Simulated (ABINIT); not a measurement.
The system is HfPd.

```
Hf Pd
1.0
     3.30558    0.00000    0.00000
     0.00000    3.30558    0.00000
     0.00000    0.00000    3.30558
Hf Pd
1 1
Direct
  0.00000 0.00000 0.00000
  0.50000 0.50000 0.50000
```

The cell comes from a database or a generator and needn't be the stable form of this composition.

Base run:

* Program: ABINIT 10.8.3 (patched build)
* Functional: BP86
* Potentials or basis: JTH PAW PBE v2.0
* Cutoff: 599 eV
* k mesh: 8 × 8 × 8
* Occupations: fermi-dirac, width 0.05 eV
* Spin: no spin polarisation

Its results: band gap on the k mesh none (metal or under the smearing width); pressure 3.0 GPa.

Problem. After a change of settings the same cell gave: band gap on the k mesh none (metal or under the smearing width); pressure -3.3 GPa. Which change was it?
A. functional from BP86 to SOGGA
B. functional from BP86 to PBEsol
C. functional from BP86 to RPBE

Solution. B.

Caveats: the PAW data sets were made with another functional, which shifts forces and pressure a little; spin-orbit coupling is left out, which moves the levels of the heavy elements.

Runs at the PBE level aren't shown here.

Wall times with 2 atoms in the input: PBEsol single point, 95 s; RPBE band structure, 1.9 min; SOGGA band structure, 2 min; PBEsol band structure, 2 min; BP86 band structure, 2 min. They ran on one thread of Arm Neoverse V1. Launch command: `abinit run.abi > log 2>&1`. Each time covers all that its run computed. The hosts were shared with other jobs.
